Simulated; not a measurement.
## AlN: the effect of functional

The system is AlN.

```
CELL_PARAMETERS angstrom
3.09211 0.00000 0.00000
-1.54605 2.67784 0.00000
0.00000 0.00000 4.94757
ATOMIC_POSITIONS crystal
Al 0.66667 0.33333 0.50000
Al 0.33333 0.66667 0.00000
N 0.66667 0.33333 0.88000
N 0.33333 0.66667 0.38000
```

The cell isn't the ideal one: volume scaled by 0.98.

Alike in all runs:

* Program: an electronic-structure code
* Task: single point
* Potentials or basis: all-electron LAPW, scalar-relativistic
* Basis error allowed: 0.002 eV/atom
* k mesh: 10 × 10 × 6
* Occupations: fermi-dirac, width 0.05 eV
* Spin: no spin polarisation

| functional | cutoff | gap on the mesh (eV) | pressure (GPa) | largest force (eV/Å) |
| --- | --- | --- | --- | --- |
| LDA | 352 eV (chosen from the basis error) | 4.42 | -0.6 | 0.13 |
| PBEsol | 351 eV (chosen from the basis error) | ? | ? | ? |
| r2SCAN | 351 eV (chosen from the basis error) | 5.07 | 3.5 | 0.14 |

Question: What does the run with functional PBEsol give?

Answer: gap on the mesh 4.32 eV; pressure 4.3 GPa; largest force 0.15 eV/Å.

A k mesh can miss the band edges.

Runs at the PBE level aren't shown here.

Wall times with 4 atoms in the input: PBEsol single point, 20 s; LDA single point, 21 s; r2SCAN single point, 24 s. They ran on 2 threads of AMD EPYC 7R43 (Zen 3). This isn't a like-for-like benchmark. The hosts were shared, and the program was a development build.
